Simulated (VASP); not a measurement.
# GaAs: relaxation of cell and atoms with PBE+rVV10

GaAs:

```
As Ga
1.0
     3.99359    0.00000    0.00000
    -1.99680    3.45855    0.00000
     0.00000    0.00000    6.58611
As Ga
2 2
Direct
  0.66667 0.33333 0.87402
  0.33333 0.66667 0.37402
  0.66667 0.33333 0.49998
  0.33333 0.66667 0.99998
```

Measurements of this composition are mostly on another form, of space group No. 216.

- Program: VASP 6.6.1
- Task: relaxation of cell and atoms
- Functional: PBE
- Dispersion: rVV10
- Potentials or basis: VASP PAW PBE potentials, release 64 (As, Ga_d)
- Cutoff: 600 eV
- k mesh: 8 × 8 × 4
- Occupations: fermi-dirac, width 0.05 eV
- Spin: no spin polarisation
- Further INCAR settings: ALGO = Normal; EDIFF = 1e-06; IBRION = 2; EDIFFG = -0.005; NSW = 40; ISIF = 3

* Relaxed volume: 23.42 Å³/atom
* Relaxed cell: a = 4.034 Å, b = 4.034 Å, c = 6.649 Å, α = 90.00°, β = 90.00°, γ = 120.00°
* Space group after relaxing (to 0.05 Å): P6_3mc (No. 186)
* Energy gained by relaxing: 4.1 meV/atom
* Ionic steps: 3
* Pressure after relaxing: 0.0 GPa
* Largest force after relaxing: 0.004 eV/Å
* Band gap on the k mesh: 0.24 eV, direct

Forces in eV/Å, atoms in the order of the input:
```
As   0.000  0.000  0.004
As   0.000  0.000  0.004
Ga   0.000  0.000 -0.004
Ga   0.000  0.000 -0.004
```

The path:
```
step  energy change (eV)  largest force (eV/Å)  pressure (GPa)  volume (Å³)
   1              0.0000                0.0180            1.95        90.97
   2             -0.0143                0.0125           -0.64        94.67
   3             -0.0163                0.0039            0.00        93.69
```

Final structure:
```
As Ga
1.0
     4.03353    0.00000    0.00000
    -2.01676    3.49314    0.00000
     0.00000    0.00000    6.64934
As Ga
2 2
Cartesian
  2.0168 1.1644 5.8110
  0.0000 2.3288 2.4863
  2.0168 1.1644 3.3252
  0.0000 2.3288 0.0005
```

Levels at points of the mesh, in eV from the valence-band top:
| k point | band 16 | band 17 | band 18 | band 19 | band 20 | band 21 |
| --- | --- | --- | --- | --- | --- | --- |
| (0.00, 0.00, 0.00) | -0.19 | 0.00 | 0.00 | 0.24 | 0.60 | 3.46 |
| (0.50, 0.00, 0.00) | -2.63 | -2.34 | -1.18 | 1.28 | 2.17 | 3.71 |
| (0.00, 0.00, 0.50) | -0.69 | -0.69 | -0.69 | 1.31 | 1.31 | 4.25 |
| (0.50, 0.00, 0.50) | -2.15 | -2.02 | -2.02 | 1.20 | 1.20 | 2.89 |

It took 5.8 min on 1 thread of Intel(R) Xeon(R) Platinum 8488C (Sapphire Rapids) (shared host), peak memory 0.46 GiB.

PBE gaps usually lie below the measured ones, often by a third to a half.
